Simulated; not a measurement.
Input deck for the program, then the block of the output on the nuclei.

The cell is a Materials Project structure (computed, not necessarily an observed phase), atoms as given.

```yaml
crystal:
  lattice:
    - [4.345164, 0.0, 0.0]
    - [0.0, 7.235349, 0.0]
    - [-1.503859, 0.0, 6.175065]
  atoms:
    - { symbol: Si, position: [0.5, 0.0, 0.0] }
    - { symbol: Si, position: [0.5, 0.5, 0.5] }
    - { symbol: P, position: [0.112477, 0.111524, 0.316683] }
    - { symbol: P, position: [0.887523, 0.611524, 0.183317] }
    - { symbol: P, position: [0.887523, 0.888476, 0.683317] }
    - { symbol: P, position: [0.112477, 0.388476, 0.816683] }
    - { symbol: O, position: [0.349818, 0.989369, 0.236854] }
    - { symbol: O, position: [0.650182, 0.489369, 0.263146] }
    - { symbol: O, position: [0.650182, 0.010631, 0.763146] }
    - { symbol: O, position: [0.349818, 0.510631, 0.736854] }
    - { symbol: O, position: [0.263655, 0.292003, 0.408487] }
    - { symbol: O, position: [0.736345, 0.792003, 0.091513] }
    - { symbol: O, position: [0.736345, 0.707997, 0.591513] }
    - { symbol: O, position: [0.263655, 0.207997, 0.908487] }
    - { symbol: O, position: [0.809651, 0.14248, 0.139641] }
    - { symbol: O, position: [0.190349, 0.64248, 0.360359] }
    - { symbol: O, position: [0.190349, 0.85752, 0.860359] }
    - { symbol: O, position: [0.809651, 0.35752, 0.639641] }
    - { symbol: O, position: [0.0, 0.0, 0.5] }
    - { symbol: O, position: [0.0, 0.5, 0.0] }
kpoints:
  mp_grid: { grid: [5, 3, 4] }
scf:
  occupations: { method: fermi_dirac, width: 0.02 }
hamiltonian:
  xc: r2scan
  pseudopotentials: { kind: paw, frozen_core: stored }
output:
  forces: true
  stress: true
  populations: true
  efg: { quadrupole_moments_barn: { O: -0.02558 } }
```

```sh
dft run input.yaml --threads 1 --pin off --max-ram 3072MiB --backend cpu --events-out ev --progress --plain --runs-dir out
```

Of the output, the block on the nuclei alone is shown; the set-up, the SCF iterations, energies, forces and stress are cut. One atom of each set with nearly equal values is shown.

```
--- PAW observables at the nuclei: V_zz in 10²¹ V/m², potentials from the cell's mean, atoms counted from 1 ---
  atom   1  Si V_zz =    +3.509894   η = 0.2420   by run symmetry: allowed
            electrostatic potential = -1354.714615 V   contact ρ = none
  atom   3  P  V_zz =    +4.961924   η = 0.2720   by run symmetry: allowed
            electrostatic potential = -1488.932388 V   contact ρ = none
  atom   7  O  V_zz =   +13.148543   η = 0.4351   by run symmetry: allowed   C_q = -8.1327 MHz
            electrostatic potential = -622.283472 V   contact ρ = none
  atom  11  O  V_zz =   +14.691629   η = 0.1402   by run symmetry: allowed   C_q = -9.0871 MHz
            electrostatic potential = -622.122557 V   contact ρ = none
  atom  15  O  V_zz =   +13.424101   η = 0.3303   by run symmetry: allowed   C_q = -8.3031 MHz
            electrostatic potential = -622.305792 V   contact ρ = none
  atom  19  O  V_zz =   +17.959165   η = 0.0532   by run symmetry: allowed   C_q = -11.1081 MHz
            electrostatic potential = -620.980621 V   contact ρ = none
```

Hardware: 1 thread of Intel Xeon Platinum 8259CL CPU @ 2.50GHz (Skylake/Cascade Lake) (x86_64; 8 cores open to the job, memory cap 3.0 GiB, no GPU), a shared host with a load of 0.4 a core. Wall time 52 s, CPU time 52 s, peak memory 0.96 GiB.

At this cell the r2SCAN pressure is -7 GPa, so with r2SCAN the cell would shrink if it were relaxed. The entry's cell may itself be off. The largest force is 0.4 eV/Å, so the atoms aren't at the calculated equilibrium and relaxing them would move these values.
